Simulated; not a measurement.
# YN (Fm-3m): convergence with k mesh

Aim: find how far k mesh must go before the results for YN settle, at r2SCAN. This setting moves, with any that are tied to it; all else stays.

Program: an electronic-structure code. These are calculated values, not measurements. Logs are shortened: lines on timing, memory, paths and dates and some standing lists are left out, and cuts for length are marked.

**1. Starting point**

The structure is cubic, space group Fm-3m (No. 225). The conventional cell has a = 4.877 Å, b = 4.877 Å, c = 4.877 Å, α = 90.00°, β = 90.00°, γ = 90.00°. Y (site symmetry m-3m) has 6 N at 2.44 Å as nearest neighbours. N (site symmetry m-3m) is surrounded by 6 Y at 2.44 Å.

**2. With k mesh 3 × 3 × 3**

Contents of input.yaml:

```yaml
crystal:
  lattice:
    - [0.0, 2.4385, 2.4385]
    - [2.4385, 0.0, 2.4385]
    - [2.4385, 2.4385, 0.0]
  atoms:
    - { symbol: "Y", position: [0.0, 0.0, 0.0] }
    - { symbol: "N", position: [0.5, 0.5, 0.5] }
hamiltonian:
  xc: r2scan
  pseudopotentials: { kind: nc_fr, accuracy: standard }
magnetization:
  noncollinear: true
  spin_orbit: true
kpoints:
  mp_grid: { grid: [3, 3, 3] }
scf:
  occupations: { method: methfessel_paxton, width: 0.05 }
output:
  forces: true
  stress: true
  eigenvalues: true
```

Potentials or basis: PseudoDojo standard (PBE files).

The run is started by

```console
dft run input.yaml --threads 2 --pin off --max-ram 5632MiB --backend cpu --events-out ev --progress --plain --runs-dir out
```

Standard output:

```text
Warning: hamiltonian.xc reads the kinetic-energy density τ on the library's norm-conserving files, and those of Y, N were made for PBE. This build holds files of Y, N that were made for r²SCAN, which a deck under this functional can read where it names no table (hamiltonian.pseudopotentials.accuracy or source), types no xc_functional and has no exact exchange, max_exx_coeff or level of output.embedding that keeps them out. To compare such runs, type hamiltonian.pseudopotentials: {kind: paw, frozen_core: stored} on both or, where PAW refuses one, {kind: nc, accuracy: standard}
Warning: RAYON_NUM_THREADS=2 ignored (pool sized by the plan → 2); use --threads N
Engine: dft, x86_64-unknown-linux-gnu
Pseudopotentials: kind: nc_fr
Pseudopotential: Y, nc_fr, valence charge 11, recommended cutoff 979.609905 eV (normal), Y.nc_fr.paw (PseudoDojo's, or run here from an input of PseudoDojo's; its table is named by hamiltonian.pseudopotentials.accuracy)
Pseudopotential: N, nc_fr, valence charge 5, recommended cutoff 1142.878222 eV (normal), N.nc_fr.paw (PseudoDojo's, or run here from an input of PseudoDojo's; its table is named by hamiltonian.pseudopotentials.accuracy)
Functional definition: r2SCAN
  parameter k0 = 0.174
  parameter k1 = 0.065
  parameter a1 = 4.9479
  exchange = r2scan_x(k0 = k0, k1 = k1, a1 = a1)
  correlation = r2scan_c
non-collinear run that drives no moment, with spin-orbit: no starting moment large enough to seed its density (crystal.atoms[].spin), no starting occupations that ask for one, no magnetisation constraint and no magnetic field, so the semilocal B_xc is pinned to zero
Crystal: 2 atoms, lattice volume = 29.000 Å³
Basis set: ecut = 1142.878222 eV, 2637 PW (Γ), exchange–correlation on 160×160×160 points (64 copies of the dense FFT grid, shifted against one another)
Bands: 24, of which v1, the nominal top of the filled ones, is band 16 counted from 1 (15 counted from 0)
Symmetry: 48 space group operations + 48 with time reversal
Magnetic group: BNS 225.117 (UNI 1619), of the structure as read, at distance tolerance 3.1e-5 Å
k-points: 4 of 27
Projection manifold: j_resolved (fully-relativistic pseudo-atomic orbitals)
Non-local potential: Y, projectors of the file, l = 0: 2, l = 1: 4, l = 2: 4
Non-local potential: N, projectors of the file, l = 0: 2, l = 1: 4
Initial density: superposition of atomic densities (chi_scale 0.1, normalization cell, long waves kept (reshape's long-wave potential 0.00 eV rms))
Initial wavefunctions: pseudopotential atomic-orbital guess
Functional: x = r2scan, c = r2scan; τ floored in thin density (d = 2e-4 eV/Å³)
SCF iter   1: F=—  HF=-1408.153050 eV  |F-HF|=—  |Δ(HF+E_count)|=         —  Δρ=5.69e-2  dr2=1.33e0  dr2_τ=2.32e-1  dr2_m=0.00e0 (ungated)  ethr=3.10e-3  |M|=0.00e0 ∫|m|=0.00e0 μB  |m|>n=0.0e0 m-floor=0.0e0 τ_xc=0.0e0  β_m=0.30  ⟨swp⟩=6.0  Hψ=255  notcnv=0
preconditioner: auto → none  [insulator: Δε(μ)=1.520 eV  Ē_g=18.100 eV  σ=0.050 eV  W_gap=1.00  n_scr=8 (ndim 8)  ℏωp=25.8 eV  f_vac=0.000  D(μ)=-0.00/eV (n_scr^D=0)  ε∞_Penn≈3.0]
SCF iter   2: F=—  HF=-1408.090417 eV  |F-HF|=—  |Δ(HF+E_count)|=   6.26e-2  S|Δr|=    0.00e0  Δρ=3.16e-2  dr2=1.92e-1  dr2_τ=5.15e-2  dr2_m=0.00e0 (ungated)  ethr=3.10e-3  |M|=0.00e0 ∫|m|=0.00e0 μB  |m|>n=0.0e0 m-floor=0.0e0 τ_xc=0.0e0  β_m=0.35  ⟨swp⟩=2.0  Hψ=91  notcnv=0  defer=8
SCF iter   3: F=—  HF=-1408.175993 eV  |F-HF|=—  |Δ(HF+E_count)|=   8.56e-2  S|Δr|=    0.00e0  Δρ=1.85e-2  dr2=7.02e-2  dr2_τ=4.32e-3  dr2_m=0.00e0 (ungated)  ethr=1.20e-3  |M|=0.00e0 ∫|m|=0.00e0 μB  |m|>n=0.0e0 m-floor=0.0e0 τ_xc=0.0e0  β_m=0.53  ⟨swp⟩=2.0  Hψ=56  notcnv=0  defer=8
SCF iter   4: F=—  HF=-1408.191556 eV  |F-HF|=—  |Δ(HF+E_count)|=   1.56e-2  S|Δr|=    0.00e0  Δρ=2.72e-3  dr2=1.97e-3  dr2_τ=1.71e-4  dr2_m=0.00e0 (ungated)  ethr=4.39e-4  |M|=0.00e0 ∫|m|=0.00e0 μB  |m|>n=0.0e0 m-floor=0.0e0 τ_xc=0.0e0  β_m=0.61  ⟨swp⟩=2.8  Hψ=81  notcnv=0  defer=8
SCF iter   5: F=—  HF=-1408.191109 eV  |F-HF|=—  |Δ(HF+E_count)|=   4.47e-4  S|Δr|=    0.00e0  Δρ=5.41e-4  dr2=9.37e-5  dr2_τ=8.20e-6  dr2_m=0.00e0 (ungated)  ethr=1.23e-5  |M|=0.00e0 ∫|m|=0.00e0 μB  |m|>n=0.0e0 m-floor=0.0e0 τ_xc=0.0e0  β_m=0.76  ⟨swp⟩=2.0  Hψ=68  notcnv=0  defer=8
SCF iter   6: F=—  HF=-1408.191173 eV  |F-HF|=—  |Δ(HF+E_count)|=   6.36e-5  S|Δr|=    0.00e0  Δρ=7.40e-5  dr2=5.28e-7  dr2_τ=6.67e-8  dr2_m=0.00e0 (ungated)  ethr=5.86e-7  |M|=0.00e0 ∫|m|=0.00e0 μB  |m|>n=0.0e0 m-floor=0.0e0 τ_xc=0.0e0  β_m=0.81  ⟨swp⟩=2.2  Hψ=72  notcnv=0  defer=8
SCF iter   7: F=-1408.191174 eV  HF=-1408.191174 eV  |F-HF|=1.89e-8  |Δ(HF+E_count)|=   7.90e-7  S|Δr|=    0.00e0  Δρ=1.01e-5  dr2=7.41e-9  dr2_τ=1.53e-9  dr2_m=0.00e0 (ungated)  ethr=6.25e-10  |M|=0.00e0 ∫|m|=0.00e0 μB  |m|>n=0.0e0 m-floor=0.0e0 τ_xc=0.0e0  ⟨swp⟩=11.8  Hψ=289  notcnv=0
SCF 1 converged in 7 iterations: F = -1408.191174 eV  dr2 = 7.41e-9
SCF converged after 7 iterations
Stability not checked: this state was not tested for a lower state beside it, because cold or Methfessel-Paxton smearing, or corrected tetrahedra, fill the levels in a way that the test cannot read (fill_not_monotonic; see scf.lower_state_search)
Magnetization: |M| = 0.0000 μB,  M = (+0.0000, +0.0000, +0.0000) μB
Absolute magnetization: 0.0000 μB (∫|m|)
  site 0: m = (+0.0000, +0.0000, +0.0000) μB, |m| = 0.0000 μB  (R = 1.01 Å)
  site 1: m = (+0.0000, +0.0000, +0.0000) μB, |m| = 0.0000 μB  (R = 1.01 Å)
Free energy (F): -1408.191174 eV
Harris-Foulkes:  -1408.191174 eV  (|F-HF|=1.89e-8)
Internal energy: -1408.191174 eV  (E = F + TS)
E sigma→0 (E₀):  -1408.191174 eV
Fermi energy:    12.784777 eV
Step filling:    the computed levels leave a gap of 0.8890 eV = 17.8 smearing widths at the electron count; against every level under it full and every level over it empty, smearing changes F+E_penalty+E_count by +1.71e-34 meV and its σ→0 estimate by -6.63e-33 meV
--- Per-component energies (eV) ---
  E_band       = -56.257499
  E_kinetic    = 505.314445
  E_local      = -700.946723  (includes V_loc(G=0)·N_el)
  E_nonlocal   = 95.496016
  E_hartree    = 172.390412
  E_xc         = -315.275024
  E_vxc        = -320.073088  (∫ρ·V_xc dr)
  E_vtau       = 19.171608  (kinetic-family band-sum trace: ∫τ·v_τ [+ j·A + Jᵃ·Aᵃ] dr)
  E_ewald      = -1165.170300
  E_smearing   = 0.000000  (= −TS)
  E_closure    = 0.000000  (closes the sum)
  Σ components = -1408.191174   (vs F -1408.191174, Δ=0.00e0)
--- Forces (eV/Å), atoms counted from 1 ---
  atom   1  Y     -0.00000000     0.00000000    -0.00000000
  atom   2  N      0.00000000    -0.00000000    -0.00000000
  max |Σ_I F_I| component: 2.95e-29 eV/Å
--- Stress (GPa, compression-positive) ---
        3.432418       0.000000       0.000000
        0.000000       3.432418      -0.000000
       -0.000000       0.000000       3.432418
  P = ⅓ Tr σ = 3.4324 GPa (34.324 kbar)
--- Band table (eV) ---
  k-point 0: bands = ["-30.1818", "-30.1818", "-10.0996", "-10.0996", "-8.6079", "-8.6079", "-8.6079", "-8.6079", "-1.6707", "-1.6707", "12.2855", "12.2855", "12.3419", "12.3419", "12.3419", "12.3419", "15.6622", "15.6622", "15.6622", "15.6622", "15.7179", "15.7179", "16.9182", "16.9182"]
  k-point 1: bands = ["-30.0896", "-30.0896", "-10.5177", "-10.5177", "-9.1666", "-9.1666", "-8.6703", "-8.6703", "-0.3412", "-0.3412", "8.9128", "8.9128", "10.3633", "10.3633", "10.3655", "10.3655", "16.9300", "16.9300", "17.9052", "17.9052", "17.9315", "17.9315", "20.1511", "20.1511"]
  k-point 2: bands = ["-30.0604", "-30.0604", "-10.4917", "-10.4917", "-9.1723", "-9.1723", "-8.8690", "-8.8690", "-1.0023", "-1.0023", "9.7542", "9.7542", "11.7506", "11.7506", "11.8304", "11.8304", "13.2308", "13.2308", "18.9563", "18.9563", "19.0211", "19.0211", "19.6693", "19.6693"]
  k-point 3: bands = ["-30.0290", "-30.0290", "-10.5904", "-10.5904", "-9.3386", "-9.3386", "-8.9461", "-8.9461", "-0.5791", "-0.5791", "9.4488", "9.4488", "10.5143", "10.5143", "10.6398", "10.6398", "16.2321", "16.2321", "18.3286", "18.3286", "19.0797", "19.0797", "20.2417", "20.2417"]
```

Wall time 3 s (2 threads of Intel Xeon Platinum 8375C at 2.90GHz (Ice Lake), shared host); peak memory 0.57 GiB.

What came out:

* Free energy: -1408.1912 eV
* Pressure: 3.4 GPa
* Band gap on the k mesh: 0.89 eV, indirect (least direct gap 1.40 eV)

**3. With k mesh 4 × 4 × 4**

input.yaml: that of step 2 with these lines changed.

```diff
@@ -15,3 +15,3 @@
 kpoints:
-  mp_grid: { grid: [3, 3, 3] }
+  mp_grid: { grid: [4, 4, 4] }
 scf:
```

Potentials or basis: PseudoDojo standard (PBE files).

The run is started by

```console
dft run input.yaml --threads 2 --pin off --max-ram 5632MiB --backend cpu --events-out ev --progress --plain --runs-dir out
```

Wall time 3.6 s (2 threads of Intel Xeon Platinum 8375C at 2.90GHz (Ice Lake), shared host); peak memory 0.59 GiB.

Results:

- Free energy: -1408.3292 eV
- Pressure: 2.3 GPa
- Band gap on the k mesh: 0.45 eV, indirect (least direct gap 0.83 eV)

**4. With k mesh 5 × 5 × 5**

input.yaml: that of step 3 with these lines changed.

```diff
@@ -15,3 +15,3 @@
 kpoints:
-  mp_grid: { grid: [4, 4, 4] }
+  mp_grid: { grid: [5, 5, 5] }
 scf:
```

The run is started by

```console
dft run input.yaml --threads 2 --pin off --max-ram 5632MiB --backend cpu --events-out ev --progress --plain --runs-dir out
```

Run time: 4.4 s. Hardware: 2 threads of Intel Xeon Platinum 8375C at 2.90GHz (Ice Lake), shared host; peak memory 0.61 GiB.

Results:

```
Free energy            : -1408.3625 eV
Pressure               : 2.0 GPa
Band gap on the k mesh : 0.68 eV, indirect (least direct gap 1.11 eV)
```

**5. With k mesh 7 × 7 × 7**

input.yaml: that of step 4 with these lines changed.

```diff
@@ -15,3 +15,3 @@
 kpoints:
-  mp_grid: { grid: [5, 5, 5] }
+  mp_grid: { grid: [7, 7, 7] }
 scf:
```

The run is started by

```console
dft run input.yaml --threads 2 --pin off --max-ram 5632MiB --backend cpu --events-out ev --progress --plain --runs-dir out
```

Run time: 6.5 s. Hardware: 2 threads of Intel Xeon Platinum 8375C at 2.90GHz (Ice Lake), shared host; peak memory 0.67 GiB.

What came out:

- Free energy: -1408.3767 eV
- Pressure: 1.8 GPa
- Band gap on the k mesh: 0.60 eV, indirect (least direct gap 1.01 eV)

**6. With k mesh 8 × 8 × 8**

input.yaml: that of step 5 with these lines changed.

```diff
@@ -15,3 +15,3 @@
 kpoints:
-  mp_grid: { grid: [7, 7, 7] }
+  mp_grid: { grid: [8, 8, 8] }
 scf:
```

Potentials or basis: PseudoDojo standard (PBE files).

The run is started by

```console
dft run input.yaml --threads 2 --pin off --max-ram 5632MiB --backend cpu --events-out ev --progress --plain --runs-dir out
```

Run time: 7 s. Hardware: 2 threads of Intel Xeon Platinum 8375C at 2.90GHz (Ice Lake), shared host; peak memory 0.68 GiB.

It converged, with:

```
Free energy            : -1408.3783 eV
Pressure               : 1.7 GPa
Band gap on the k mesh : 0.50 eV, indirect (least direct gap 0.88 eV)
```

**7. With k mesh 11 × 11 × 11**

input.yaml: that of step 6 with these lines changed.

```diff
@@ -15,3 +15,3 @@
 kpoints:
-  mp_grid: { grid: [8, 8, 8] }
+  mp_grid: { grid: [11, 11, 11] }
 scf:
```

The run is started by

```console
dft run input.yaml --threads 2 --pin off --max-ram 5632MiB --backend cpu --events-out ev --progress --plain --runs-dir out
```

It took 12 s on 2 threads of Intel Xeon Platinum 8375C at 2.90GHz (Ice Lake), shared host; peak memory 0.75 GiB.

It converged, with:

| Property | Result |
| --- | --- |
| Free energy | -1408.3794 eV |
| Pressure | 1.7 GPa |
| Band gap on the k mesh | 0.55 eV, indirect (least direct gap 0.94 eV) |

**8. With k mesh 13 × 13 × 13**

input.yaml: that of step 7 with these lines changed.

```diff
@@ -15,3 +15,3 @@
 kpoints:
-  mp_grid: { grid: [11, 11, 11] }
+  mp_grid: { grid: [13, 13, 13] }
 scf:
```

The run is started by

```console
dft run input.yaml --threads 2 --pin off --max-ram 5632MiB --backend cpu --events-out ev --progress --plain --runs-dir out
```

Run time: 16 s. Hardware: 2 threads of Intel Xeon Platinum 8375C at 2.90GHz (Ice Lake), shared host; peak memory 0.82 GiB.

The run converged. Its results:

- Free energy: -1408.3796 eV
- Pressure: 1.7 GPa
- Band gap on the k mesh: 0.53 eV, indirect (least direct gap 0.92 eV)

**9. With k mesh 15 × 15 × 15**

input.yaml: that of step 8 with these lines changed.

```diff
@@ -15,3 +15,3 @@
 kpoints:
-  mp_grid: { grid: [13, 13, 13] }
+  mp_grid: { grid: [15, 15, 15] }
 scf:
```

Potentials or basis: PseudoDojo standard (PBE files).

The run is started by

```console
dft run input.yaml --threads 2 --pin off --max-ram 5632MiB --backend cpu --events-out ev --progress --plain --runs-dir out
```

Run time: 22 s. Hardware: 2 threads of Intel Xeon Platinum 8375C at 2.90GHz (Ice Lake), shared host; peak memory 0.92 GiB.

The run converged. Its results:

```
Free energy            : -1408.3796 eV
Pressure               : 1.7 GPa
Band gap on the k mesh : 0.53 eV, indirect (least direct gap 0.91 eV)
```

**10. The series at a glance**

```
      k mesh  energy less the tightest run, at zero smearing (meV/atom)  pressure (GPa)  gap on the mesh (eV)  SCF cycles  CPU time (s)  peak memory (GiB)
   3 × 3 × 3                                                      94.22            3.43                 0.889           7           5.8               0.57
   4 × 4 × 4                                                      25.23            2.32                 0.447           7           6.8               0.59
   5 × 5 × 5                                                       8.56            1.97                 0.678           8           8.4               0.61
   7 × 7 × 7                                                       1.47            1.77                 0.600           8            12               0.67
   8 × 8 × 8                                                       0.68            1.73                 0.501           7            14               0.68
11 × 11 × 11                                                       0.09            1.70                 0.545           7            23               0.75
13 × 13 × 13                                                       0.02            1.70                 0.534           7            32               0.82
15 × 15 × 15                                                       0.00            1.70                 0.527           7            43               0.92
```

Against the tightest run, the energy stays within 1 meV/atom from 8 × 8 × 8 on; the pressure stays within 0.1 GPa from 7 × 7 × 7 on; the gap on the mesh stays within 0.01 eV from 13 × 13 × 13 on. Meshes of other sizes hit other points, so gaps and Fermi surfaces needn't settle smoothly. The tightest run that finished is the yardstick and may itself not be fully converged.

Caveats: the meta-GGA runs on potentials made for a GGA; odd divisions of the mesh miss points on the zone boundary, where band edges often lie, so the gap on the mesh can be too wide; the potentials were made for another functional, which shifts forces and pressure.
